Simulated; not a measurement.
**SiTe2: the effect of functional**

Crystal: SiTe2.

```
Te Si
1.0
     3.80047    0.00000    0.00000
    -1.90024    3.29130    0.00000
     0.00000    0.00000    7.07909
Te Si
2 1
Direct
  0.66667 0.33333 0.22659
  0.33333 0.66667 0.77341
  0.00000 0.00000 0.00000
```

The cell comes from a database or a generator and needn't be the stable form of this composition.

Alike in all runs:

```yaml
Program: an electronic-structure code
Task: projected density of states
Potentials_or_basis: built-in PAW
k_mesh: 5 × 5 × 2
Occupations: fermi-dirac, width 0.05 eV
Spin: no spin polarisation
```

```tsv
functional	cutoff	pressure (GPa)	largest force (eV/Å)
LDA	420 eV (not typed: the program's choice for these potentials)	-2.4	0.01
PBEsol	420 eV (not typed: the program's choice for these potentials)	-1.4	0.08
r2SCAN	500 eV (not typed: the program's choice for these potentials)	0.2	0.12
HSE06	420 eV (not typed: the program's choice for these potentials)	-1.0	0.10
PBE0	420 eV (not typed: the program's choice for these potentials)	-1.2	0.10
r2SCAN0	500 eV (not typed: the program's choice for these potentials)	?	?
```

Problem. What does the run with functional r2SCAN0 give?

Solution. Pressure -1.3 GPa; largest force 0.52 eV/Å.

Caveats: all runs use coarse meshes; the PAW data sets come from PBE, with cores solved anew for the run's functional, which leaves a small shift of forces and pressure; the density of states is complete only up to the lowest level of the last band computed; this functional lacks dispersion, which binds the layers, so the pressure and a relaxed spacing across them are unreliable (some runs); the thresholds are loose for stress (some runs); odd divisions of the mesh miss points on the zone boundary, where band edges often lie, so the gap on the mesh can be too wide (some runs); spin-orbit coupling is left out, which moves the levels of the heavy elements (some runs).

Timing: 6 timed runs behind this (inputs of 3 atoms) took 0.76 to 31 s of wall time each (median 6.1 s), on 2 threads of AMD EPYC 9R45 (Zen 5). Launch command: `dft run input.yaml --threads 2 --pin off --max-ram 5632MiB --backend cpu --events-out ev --progress --plain --runs-dir out`. The hosts were shared, so the times are rough. The program was a development build.
